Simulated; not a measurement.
Generalised stacking fault in BAs

Level of theory: DFT PBE, scalar-relativistic, plane waves, PAW. Settings: plane waves to 420 eV, k-mesh 9×9×4 (Γ-centred), Gaussian smearing 0.05 eV. No spin polarisation. Energies are free energies at this smearing, counted from the undisturbed cell; pressure is positive in compression.

Reference structure (as given, not relaxed at this level; it stands at 2.8 GPa):

```
B As
1.0
     2.38850   -2.38850    0.00000
     2.38850    0.00000   -2.38850
     4.77700    4.77700    4.77700
B As
3 3
Direct
  0.66667 0.66667 0.12503
  0.00000 0.00000 0.79170
  0.33333 0.33333 0.45837
  0.66667 0.66667 0.87503
  0.00000 0.00000 0.54170
  0.33333 0.33333 0.20837
```

The cut lies on the cell's a–b face, a (1 -1 1) plane (indices in the standard cell, whose axes needn't be the Cartesian ones shown) of area 9.88 Å², between layers 2.07 Å apart. Vector c is tilted by f times 1·a + 0·b (length 3.378 Å) with the atoms' Cartesian places fixed: one unrelaxed fault a cell.

| f | γ (mJ/m²) | shear traction, the slope of γ along the slip (GPa) | gap on the mesh (eV) |
| --- | --- | --- | --- |
| 0.0000 | 0 | 0.0 | 1.29 |
| 0.1000 | 206 | 12.2 | 0.77 |
| 0.2000 | 817 | 23.6 | 0.05 |
| 0.3000 | ? | 28.9 | 0.00 |
| 0.4000 | 2618 | 21.5 | 0.00 |
| 0.5000 | 3026 | 0.2 | 0.00 |

By symmetry 0.6000 repeats 0.4000, 0.8000 repeats 0.2000, 0.7000 repeats 0.3000, 0.9000 repeats 0.1000 in energy; the slope of the energy along the path changes sign there. Where the gap reads zero the k-mesh, chosen for the insulator, is on the coarse side.

Give the withheld values.

γ (mJ/m²) at f = 0.3000: 1722.

Cost: 6 runs of about 3 core-minutes in all, on Arm Neoverse V2 (shared hosts).